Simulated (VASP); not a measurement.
Runs of VASP 6.6.1 on W. Symmetry: Im-3m, No. 229, cubic system. Conventional cell: a = 3.142 Å, b = 3.142 Å, c = 3.142 Å, α = 90.00°, β = 90.00°, γ = 90.00°. Around W (site symmetry m-3m) lie 8 W at 2.72 Å. 

```tsv
task	cell	gap on the mesh (eV)	pressure (GPa)
single point	Im-3m, 15.51 Å³/atom	none	0.0
relaxation of cell and atoms	relaxed	none	0.0
single point	a relaxed cell with its volume scaled by 0.94	none	23.5
single point	a relaxed cell with its volume scaled by 0.91	none	38.2
single point	a relaxed cell with its volume scaled by 1.09	none	-24.3
single point	a relaxed cell with its volume scaled by 1.03	none	(a)
single point	a relaxed cell with its volume scaled by 0.97	none	10.9
```

Alike in all rows: level LDA; potentials or basis VASP PAW LDA potentials, release 64 (W_sv); no spin polarisation; k mesh 18 × 18 × 18; cutoff (eV) 520; smearing gaussian 0.1 eV.

Task: Fill in the values left out.

Result: (a) -9.4.

Caveats: so large a pressure means that the cell lies far from this level's equilibrium, or that cutoff or potentials fall short (some runs); the pressure on the cell as given is tens of GPa (some runs).

A k mesh can miss the band edges, and the runs leave out spin-orbit coupling on W.

A gap of «none» marks a metal or a gap under the smearing width.

Wall times: LDA single point (6 runs), 23 to 36 s each; LDA cell relaxation, 96 s. They ran on one MPI rank of Intel Xeon Platinum 8375C (Ice Lake). Launch command: `mpirun -np 1 vasp_std > vasp.out`. Each time covers all that its run computed. The hosts were shared, so the times are rough.
